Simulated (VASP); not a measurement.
Mn3AgN:

```
CELL_PARAMETERS angstrom
4.01950 0.00000 0.00000
0.00000 4.01950 0.00000
0.00000 0.00000 4.01950
ATOMIC_POSITIONS crystal
Ag 0.00000 0.00000 0.00000
Mn 0.50000 0.50000 0.00000
Mn 0.50000 0.00000 0.50000
Mn 0.00000 0.50000 0.50000
N 0.50000 0.50000 0.50000
```

Base run:

* Program: VASP 6.6.1
* Functional: r2SCAN
* Potentials or basis: VASP PAW PBE potentials, release 64 (Ag, Mn_pv, N)
* Cutoff: 520 eV
* k mesh: 5 × 5 × 5
* Occupations: fermi-dirac, width 0.05 eV
* Spin: collinear spin, ferromagnetic start
* Starting moments: [0.0, 4.0, 4.0, 4.0, 0.0] μB
* Hubbard terms: Ag d U = 5 eV, Mn d U = 6 eV

Its results: band gap on the k mesh none (metal or under the smearing width); pressure 24.9 GPa; net moment 12.43 μB per cell; site moments Ag -0.18; Mn +4.33; N -0.25 μB.

Task: The run is repeated on the same cell with these changes: spin from collinear spin, ferromagnetic start to collinear spin, antiferromagnetic start; moments at the start from [0.0, 4.0, 4.0, 4.0, 0.0] to [0.0, 4.0, -4.0, 4.0, 0.0]. What comes out?

Result: Band gap on the k mesh none (metal or under the smearing width); pressure 26.2 GPa; net moment 4.29 μB per cell; site moments Ag -0.04; Mn +4.42, -4.43; N -0.06 μB.

Caveats: the PAW data sets were made with another functional, which shifts forces and pressure a little.

Of two timed runs behind this (r2SCAN+U single point; inputs of 5 atoms), the shorter took 6.5 min of wall time and the longer 14 min, on one MPI rank of AMD EPYC 7571. Launch command: `mpirun -np 1 vasp_std > vasp.out`. The hosts were shared, so the times are rough.
